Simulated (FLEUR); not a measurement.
# SiRu (Pm-3m) in FLEUR: further runs

One crystal, SiRu, is run at these levels: LDA; tasks: equation of state.

Everything below comes from runs of FLEUR MaX-R8.1 (later development tree). Logs are shortened: lines on timing, memory, paths and dates and some standing lists are left out, and cuts for length are marked.

## (1) Starting point

Symmetry: Pm-3m, No. 221, cubic system. The conventional cell has a = 2.916 Å, b = 2.916 Å, c = 2.916 Å, α = 90.00°, β = 90.00°, γ = 90.00°. Around Ru (site symmetry m-3m) lie 8 Si at 2.53 Å. Si (site symmetry m-3m) is surrounded by 8 Ru at 2.53 Å.

The cell comes from a database or a generator and needn't be the stable form of this composition.

## (2) Equation of state, LDA, 11.66 Å³/atom (volume scaled by 0.94)

inp.xml reads:

```xml
<?xml version="1.0" encoding="UTF-8" standalone="no"?>
<fleurInput fleurInputVersion="0.39">
   <comment>
      SiRu                                                                                                
   </comment>
   <calculationSetup>
      <cutoffs Kmax="5.33" Gmax="16.5" GmaxXC="16.5" numbands="0"/>
      <scfLoop itmax="60" minDistance="0.00001" maxIterBroyd="15" imix="Anderson" alpha="0.05" precondParam="0.0" spinf="2.0" sdNocoIR="T"/>
      <coreElectrons ctail="T" frcor="F" kcrel="0" coretail_lmax="0"/>
      <xcFunctional name="vwn" relativisticCorrections="F"/>
      <magnetism jspins="1"/>
      <soc l_soc="F" theta="0.0" phi="0.0" spav="F"/>
      <expertModes spex="0" secvar="F"/>
      <geometryOptimization l_f="F" forcealpha="1.0" forcemix="BFGS" epsdisp="0.00001" epsforce="0.00001"/>
      <ldaU l_linMix="F" mixParam="0.05" spinf="1.0"/>
   </calculationSetup>
   <cell>
      <bzIntegration valenceElectrons="28.0" mode="hist" fermiSmearingEnergy="0.00183747">
         <kPointListSelection listName="default-1"/>
         <!-- k-points included here -->
         <xi:include xmlns:xi="http://www.w3.org/2001/XInclude" href="kpts.xml"> </xi:include>
      </bzIntegration>
      <!-- symmetry operations included here -->
      <xi:include xmlns:xi="http://www.w3.org/2001/XInclude" href="sym.xml"> </xi:include>
      <bulkLattice scale="0.9795861087">
         <bravaisMatrix>
            <row-1>    5.5106758376538787     0.0000000000000000     0.0000000000000000</row-1>
            <row-2>    0.0000000000000000     5.5106758376538787     0.0000000000000000</row-2>
            <row-3>    0.0000000000000000     0.0000000000000000     5.5106758376538787</row-3>
         </bravaisMatrix>
      </bulkLattice>
   </cell>
   <atomSpecies>
      <species name="Ruthenium (Ru)" element="Ru" atomicNumber="44">
         <mtSphere radius="2.45" gridPoints="837" logIncrement="0.015"/>
         <atomicCutoffs lmax="10" lnonsphr="10"/>
         <electronConfig flipSpins="F">
            <coreConfig>(1s1/2) (2s1/2) (2p1/2) (2p3/2) (3s1/2) (3p1/2) (3p3/2) (3d3/2) (3d5/2)</coreConfig>
            <valenceConfig>(4s1/2) (4p1/2) (4p3/2) (5s1/2) (4d3/2) (4d5/2)</valenceConfig>
            <stateOccupation state="(5s1/2)" spinUp="0.500000" spinDown="0.500000"/>
            <stateOccupation state="(4d3/2)" spinUp="1.400000" spinDown="1.400000"/>
            <stateOccupation state="(4d5/2)" spinUp="2.100000" spinDown="2.100000"/>
         </electronConfig>
         <energyParameters s="5" p="5" d="4" f="4"/>
         <lo type="SCLO" l="0" n="4" eDeriv="0"/>
         <lo type="SCLO" l="1" n="4" eDeriv="0"/>
         <lo type="SCLO" l="1" n="4" eDeriv="1"/>
         <lo type="SCLO" l="2" n="4" eDeriv="2"/>
         <lo type="SCLO" l="3" n="4" eDeriv="2"/>
      </species>
      <species name="Silicon (Si)" element="Si" atomicNumber="14">
         <mtSphere radius="1.84" gridPoints="625" logIncrement="0.018"/>
         <atomicCutoffs lmax="8" lnonsphr="8"/>
         <electronConfig flipSpins="F">
            <coreConfig>(1s1/2)</coreConfig>
            <valenceConfig>(2s1/2) (2p1/2) (2p3/2) (3s1/2) (3p1/2) (3p3/2)</valenceConfig>
            <stateOccupation state="(3p1/2)" spinUp="0.333333" spinDown="0.333333"/>
            <stateOccupation state="(3p3/2)" spinUp="0.666667" spinDown="0.666667"/>
         </electronConfig>
         <energyParameters s="3" p="3" d="3" f="4"/>
         <lo type="SCLO" l="0" n="2" eDeriv="0"/>
         <lo type="SCLO" l="1" n="2" eDeriv="0"/>
         <lo type="SCLO" l="2" n="3" eDeriv="2"/>
         <lo type="SCLO" l="3" n="4" eDeriv="2"/>
      </species>
   </atomSpecies>
   <atomGroups>
      <atomGroup species="Ruthenium (Ru)">
         <relPos label="                   1">.0000000000 .0000000000 .0000000000</relPos>
         <force calculate="T" relaxXYZ="TTT"/>
      </atomGroup>
      <atomGroup species="Silicon (Si)">
         <relPos label="                   2">1.000/2.000 1.000/2.000 1.000/2.000</relPos>
         <force calculate="T" relaxXYZ="TTT"/>
      </atomGroup>
   </atomGroups>
   <output dos="F" band="F" slice="F">
      <checks vchk="F" cdinf="F"/>
      <bandDOS minEnergy="-.5*Htr" maxEnergy="0.5*Htr" sigma="0.015" storeEVData="T"/>
      <vacuumDOS vacdos="F" integ="F" star="F" nstars="0" locx1="0.0" locy1="0.0" locx2="0.0" locy2="0.0" nstm="0" tworkf="0.0"/>
      <unfoldingBand unfoldBand="F" supercellX="1" supercellY="1" supercellZ="1"/>
      <plotting iplot="0" polar="F">
         <plot TwoD="T" vec1="  1.0  0.0  0.0" vec2="  0.0  1.0  0.0" vec3="  0.0  0.0  1.0" zero="  0.0  0.0  0.0" file="plot"/>
      </plotting>
      <chargeDensitySlicing numkpt="0" minEigenval="0.0" maxEigenval="0.0" nnne="0" pallst="F"/>
      <specialOutput eonly="F"/>
      <moessbauerParams electricFieldGradient="T" isomerShift="T" coreHyperfine="T" valenceHyperfine="T"/>
      <magneticCircularDichroism mcd="F" energyLo="-10.0" energyUp="0.0"/>
   </output>
  <!-- We include the file relax.xml here to enable relaxations (see documentation) -->
  <xi:include xmlns:xi="http://www.w3.org/2001/XInclude" href="relax.xml"> <xi:fallback/> </xi:include>
</fleurInput>
```

Potentials or basis: all-electron, FLAPW.

The run is started by

```sh
$ inpgen -f crystal.txt -profile fastHighL
$ # inp.xml edited to the form shown
$ fleur_MPI
```

Output:

```text
Welcome to FLEUR        (www.flapw.de)
      MaX-Release 8.1          (www.max-centre.eu)

 ========== k-point set info ==========
 Selected k-point list: default-1
 k-point list type: mesh
 9 x 9 x 9
 Number of k points: 35

 ------------Calculation Setup---------------------------
 Number of MPI-tasks      :            1
 Number of PE/node        :            1
 Number of OMP-threads    :            1
 Most efficient MPI parallelization for:
           1           5           7          35
 Additional eigenvalue parallelization possible
 Number of basis functions:          487
 Approximate size of matrices (H+S) per k-point:         0.004 GB
 --------------------------------------------------------
 Iteration:     1   Distance:      17.07467590 me/bohr^3
 Iteration:     2   Distance:      14.54433646 me/bohr^3
 Iteration:     3   Distance:       6.57185995 me/bohr^3
 Iteration:     4   Distance:       4.53213022 me/bohr^3
 Iteration:     5   Distance:       1.64460447 me/bohr^3
 Iteration:     6   Distance:       0.35467950 me/bohr^3
 Iteration:     7   Distance:       0.23370132 me/bohr^3
 Iteration:     8   Distance:       0.03482860 me/bohr^3
 Iteration:     9   Distance:       0.03300811 me/bohr^3
 Iteration:    10   Distance:       0.00518706 me/bohr^3
 Iteration:    11   Distance:       0.00371714 me/bohr^3
 Iteration:    12   Distance:       0.00047042 me/bohr^3
 Iteration:    13   Distance:       0.00009133 me/bohr^3
 Iteration:    14   Distance:       0.00004215 me/bohr^3
 Iteration:    15   Distance:       0.00000160 me/bohr^3

 ********************************************************************
 Run finished successfully
 Stop message:
   all done
 ********************************************************************
```

out.xml (last iteration):

```text
<iteration numberForCurrentRun="   15" overallNumber="   15">
         <energyParameters units="Htr">
            <atomicEP atomType="1" spin="1" branch="5s" branchLowest="-2.01" branchHighest="2.25" value="0.4022889508"/>
            <atomicEP atomType="1" spin="1" branch="5p" branchLowest="-0.89" branchHighest="2.94" value="0.5241528354"/>
            <atomicEP atomType="1" spin="1" branch="4d" branchLowest="-9.27" branchHighest="0.82" value="0.5117371931"/>
            <atomicEP atomType="1" spin="1" branch="4f" branchLowest="-9.99" branchHighest="2.57" value="0.8058019641"/>
            <loAtomicEP atomType="1" spin="1" branch="4s" branchLowest="-19.58" branchHighest="-2.01" value="-2.0310167582"/>
            <loAtomicEP atomType="1" spin="1" branch="4p" branchLowest="-15.63" branchHighest="-0.89" value="-0.9374928726"/>
            <loAtomicEP atomType="1" spin="1" branch="4p" branchLowest="-15.63" branchHighest="-0.89" value="-0.9374928726"/>
            <loAtomicEP atomType="1" spin="1" branch="4d" branchLowest="-9.27" branchHighest="0.82" value="0.5091070400"/>
            <loAtomicEP atomType="1" spin="1" branch="4f" branchLowest="-9.99" branchHighest="2.57" value="0.8058035220"/>
            <atomicEP atomType="2" spin="1" branch="3s" branchLowest="-4.27" branchHighest="2.34" value="0.1444056905"/>
            <atomicEP atomType="2" spin="1" branch="3p" branchLowest="-2.67" branchHighest="2.79" value="0.3035567135"/>
            <atomicEP atomType="2" spin="1" branch="3d" branchLowest="-9.99" branchHighest="2.96" value="0.4824956187"/>
            <atomicEP atomType="2" spin="1" branch="4f" branchLowest="-9.99" branchHighest="5.86" value="0.6465184459"/>
            <loAtomicEP atomType="2" spin="1" branch="2s" branchLowest="-64.53" branchHighest="-4.27" value="-4.2751820635"/>
            <loAtomicEP atomType="2" spin="1" branch="2p" branchLowest="-9.99" branchHighest="-2.67" value="-2.6897795809"/>
            <loAtomicEP atomType="2" spin="1" branch="3d" branchLowest="-9.99" branchHighest="2.96" value="0.4824952106"/>
            <loAtomicEP atomType="2" spin="1" branch="4f" branchLowest="-9.99" branchHighest="5.86" value="0.6465210459"/>
         </energyParameters>
         <eigenvalues>
            <eigenvaluesAt spin="1" ikpt="1" k_x="0.00000000" k_y="0.00000000" k_z="0.00000000">
                      -4.2751480824       -2.6895664431       -2.6895664431       -2.6895664431       -2.0327065225
                      -0.9296510271       -0.9296510271       -0.9296510271        0.1416614368        0.4370234098
                       0.4370234098        0.6092423698        0.6092423698        0.6092423698        0.7463145892
                       0.7463145892        0.7463145892        1.0019666254        1.0019666254        1.1040481491
                       1.3428398915        1.3428398915
            </eigenvaluesAt>
            <eigenvaluesAt spin="1" ikpt="2" k_x="0.00000000" k_y="0.00000000" k_z="0.11111111">
                      -4.2751475793       -2.6895774527       -2.6895658151       -2.6895658151       -2.0325754262
                      -0.9312265186       -0.9295128629       -0.9295128629        0.1510481167        0.4382245476
                       0.4409111578        0.5904168516        0.5904168516        0.6107982341        0.7171327690
                       0.7715612940        0.7715612940        0.9773870417        1.0239223780        1.1351072703
                       1.2889281011        1.2889281011
            </eigenvaluesAt>
            <eigenvaluesAt spin="1" ikpt="3" k_x="0.00000000" k_y="0.00000000" k_z="0.22222222">
                      -4.2751462378       -2.6896033335       -2.6895633375       -2.6895633375       -2.0322428186
                      -0.9351778403       -0.9291625281       -0.9291625281        0.1781814148        0.4310177373
[... 17 lines left out ...]
               <mtCharge atomType="1" total="14.9868591" s="2.3417843" p="6.4100434" d="6.1651604" f="0.0590201"/>
               <mtCharge atomType="2" total="9.4320832" s="2.6030587" p="6.6808167" d="0.1349612" f="0.0115259"/>
            </mtCharges>
            <spinDependentCharge spin="1" total="28.0000000" interstitial="3.5810578" mtSpheres="24.4189422"/>
            <totalCharge value="28.0000000000"/>
         </valenceDensity>
         <coreStates atomType="     1" atomicNumber=" 44" spin="1" kinEnergy="   4576.8813095219" eigValSum="  -2681.5251383294" lostElectrons=" 0.000000">
            <state n="1" l="0" j="0.5" energy="-803.9279070316" weight="1.0000000000"/>
            <state n="2" l="0" j="0.5" energy="-114.9327961522" weight="1.0000000000"/>
            <state n="2" l="1" j="0.5" energy="-106.2109662187" weight="1.0000000000"/>
            <state n="2" l="1" j="1.5" energy="-101.4074717013" weight="2.0000000000"/>
            <state n="3" l="0" j="0.5" energy="-19.5818705800" weight="1.0000000000"/>
            <state n="3" l="1" j="0.5" energy="-16.1956511843" weight="1.0000000000"/>
            <state n="3" l="1" j="1.5" energy="-15.3800463430" weight="2.0000000000"/>
            <state n="3" l="2" j="1.5" energy="-9.3631260760" weight="2.0000000000"/>
            <state n="3" l="2" j="2.5" energy="-9.2040299191" weight="3.0000000000"/>
         </coreStates>
         <coreStates atomType="     2" atomicNumber=" 14" spin="1" kinEnergy="    184.4277736622" eigValSum="   -129.0563388336" lostElectrons=" 0.000000">
            <state n="1" l="0" j="0.5" energy="-64.5281694168" weight="1.0000000000"/>
         </coreStates>
         <allElectronCharges>
            <spinDependentCharge spin="1" total="58.0000000" interstitial="3.5810579" mtSpheres="54.4189421"/>
            <totalCharge value="57.9999999989"/>
         </allElectronCharges>
         <moessbauerParams unitsHFF="kG" unitsIS="e/bohr^3" unitsEFG="Htr/bohr^2">
            <coreIsomerShift atomType="1" isTotal="110746.03363">
               <shell n="1" l="0" isomerShift="97613.13983"/>
               <shell n="2" l="0" isomerShift="10905.15873"/>
               <shell n="2" l="1" isomerShift="196.50043"/>
               <shell n="3" l="0" isomerShift="1993.04473"/>
               <shell n="3" l="1" isomerShift="38.18991"/>
               <shell n="3" l="2" isomerShift="0.00000"/>
            </coreIsomerShift>
            <coreIsomerShift atomType="2" isTotal="1759.24663">
               <shell n="1" l="0" isomerShift="1759.24663"/>
            </coreIsomerShift>
            <isomerShift atomType="1" nucleusRadius="0.0001100" averageDensity="111123.51346"/>
            <isomerShift atomType="2" nucleusRadius="0.0000718" averageDensity="1891.45371"/>
            <electricFieldGradient atomType="1" VXX="0.00000" VYY="0.00000" VZZ="0.00000" asymParam="0.00000">
            </electricFieldGradient>
            <electricFieldGradient atomType="2" VXX="0.00000" VYY="0.00000" VZZ="0.00000" asymParam="0.00000">
            </electricFieldGradient>
         </moessbauerParams>
         <totalEnergy                                    value="    -4816.5530025661" units="Htr">
            <sumOfEigenvalues                            value="    -2839.3681239739">
               <coreElectrons value="-2810.5814771630"/>
               <valenceElectrons value="-28.7866468110"/>
            </sumOfEigenvalues>
            <densityCoulombPotentialIntegral value="-7640.6798021011"/>
            <densityEffectivePotentialIntegral value="-7838.7213716090"/>
            <chargeDenXCDenIntegral value="-149.4616864725"/>
            <FockExchangeEnergyValence value="0.0000000000"/>
            <FockExchangeEnergyCore value="0.0000000000"/>
            <atomTypeDependentContributions atomType="1">
               <electronNucleiInteractionDifferentMTs value="5473.9826378286"/>
               <MadelungTerm value="-21.1315244249"/>
            </atomTypeDependentContributions>
            <atomTypeDependentContributions atomType="2">
               <electronNucleiInteractionDifferentMTs value="338.9910220891"/>
               <MadelungTerm value="-11.9994783355"/>
            </atomTypeDependentContributions>
            <tkbTimesEntropy value="0.0001330061"/>
            <freeEnergy value="-4816.5531355722"/>
            <extrapolationTo0K value="-4816.5530690692"/>
         </totalEnergy>
         <densityConvergence units="me/bohr^3">
            <chargeDensity spin="1" distance="0.0000016014"/>
         </densityConvergence>
      </iteration>
```

Run time: 44 s. Hardware: 1 thread of Arm Neoverse V1, shared host; peak memory 0.06 GiB.

Results:

- Free energy: -131065.0877 eV
- Band gap on the k mesh: none (metal or under the smearing width)
- Valence electrons inside the program's atomic spheres: Ru 14.99; Si 9.43 (radii Ru 2.45, Si 1.84 bohr)

## (3) Equation of state, LDA, 11.90 Å³/atom (volume scaled by 0.96)

inp.xml: that of step 2 with these lines changed.

```diff
@@ -24,3 +24,3 @@
       <xi:include xmlns:xi="http://www.w3.org/2001/XInclude" href="sym.xml"> </xi:include>
-      <bulkLattice scale="0.9795861087">
+      <bulkLattice scale="0.9864848297">
          <bravaisMatrix>
```

Potentials or basis: all-electron, FLAPW.

The run is started by

```sh
$ inpgen -f crystal.txt -profile fastHighL
$ # inp.xml edited to the form shown
$ fleur_MPI
```

It took 46 s on 1 thread of Arm Neoverse V1, shared host; peak memory 0.06 GiB.

The run converged. Its results:

```
Free energy                                           : -131065.1153 eV
Band gap on the k mesh                                : none (metal or under the smearing width)
Valence electrons inside the program's atomic spheres : Ru 14.93; Si 9.41 (radii Ru 2.45, Si 1.84 bohr)
```

## (4) Equation of state, LDA, 12.40 Å³/atom

inp.xml: that of step 3 with these lines changed.

```diff
@@ -24,3 +24,3 @@
       <xi:include xmlns:xi="http://www.w3.org/2001/XInclude" href="sym.xml"> </xi:include>
-      <bulkLattice scale="0.9864848297">
+      <bulkLattice scale="1.0000000000">
          <bravaisMatrix>
```

The run is started by

```sh
$ inpgen -f crystal.txt -profile fastHighL
$ # inp.xml edited to the form shown
$ fleur_MPI
```

Run time: 49 s. Hardware: 1 thread of Arm Neoverse V1, shared host; peak memory 0.06 GiB.

Results (log left out):

```
Free energy                                           : -131065.1116 eV
Band gap on the k mesh                                : none (metal or under the smearing width)
Valence electrons inside the program's atomic spheres : Ru 14.84; Si 9.38 (radii Ru 2.45, Si 1.84 bohr)
```

## (5) Equation of state, LDA, 12.89 Å³/atom (volume scaled by 1.04)

inp.xml: that of step 4 with these lines changed.

```diff
@@ -24,3 +24,3 @@
       <xi:include xmlns:xi="http://www.w3.org/2001/XInclude" href="sym.xml"> </xi:include>
-      <bulkLattice scale="1.0000000000">
+      <bulkLattice scale="1.0131594038">
          <bravaisMatrix>
```

The run is started by

```sh
$ inpgen -f crystal.txt -profile fastHighL
$ # inp.xml edited to the form shown
$ fleur_MPI
```

It took 52 s on 1 thread of Arm Neoverse V1, shared host; peak memory 0.06 GiB.

Results (log left out):

| Property | Result |
| --- | --- |
| Free energy | -131065.0425 eV |
| Band gap on the k mesh | none (metal or under the smearing width) |
| Valence electrons inside the program's atomic spheres | Ru 14.75; Si 9.35 (radii Ru 2.45, Si 1.84 bohr) |

## (6) Equation of state, LDA, 13.14 Å³/atom (volume scaled by 1.06)

inp.xml: that of step 5 with these lines changed.

```diff
@@ -24,3 +24,3 @@
       <xi:include xmlns:xi="http://www.w3.org/2001/XInclude" href="sym.xml"> </xi:include>
-      <bulkLattice scale="1.0131594038">
+      <bulkLattice scale="1.0196128224">
          <bravaisMatrix>
```

Potentials or basis: all-electron, FLAPW.

The run is started by

```sh
$ inpgen -f crystal.txt -profile fastHighL
$ # inp.xml edited to the form shown
$ fleur_MPI
```

It took 54 s on 1 thread of Arm Neoverse V1, shared host; peak memory 0.06 GiB.

It converged, with:

| Item | Value |
| --- | --- |
| Free energy | -131064.9877 eV |
| Band gap on the k mesh | none (metal or under the smearing width) |
| Valence electrons inside the program's atomic spheres | Ru 14.71; Si 9.33 (radii Ru 2.45, Si 1.84 bohr) |

## (7) Equation of state, LDA

Potentials or basis: all-electron, FLAPW.

No new run: the results of the series are fitted here.

What came out:

- Equilibrium volume: 12.12 Å³/atom
- Bulk modulus: 291 GPa
- Pressure derivative of the bulk modulus: 4.5 (rough: it moves with the points fitted)

Energy against volume, from the lowest point:
| volume (Å³/atom) | energy (meV/atom) |
| --- | --- |
| 11.655 | 13.79 |
| 11.903 | 0.00 |
| 12.399 | 1.86 |
| 12.895 | 36.42 |
| 13.143 | 63.80 |
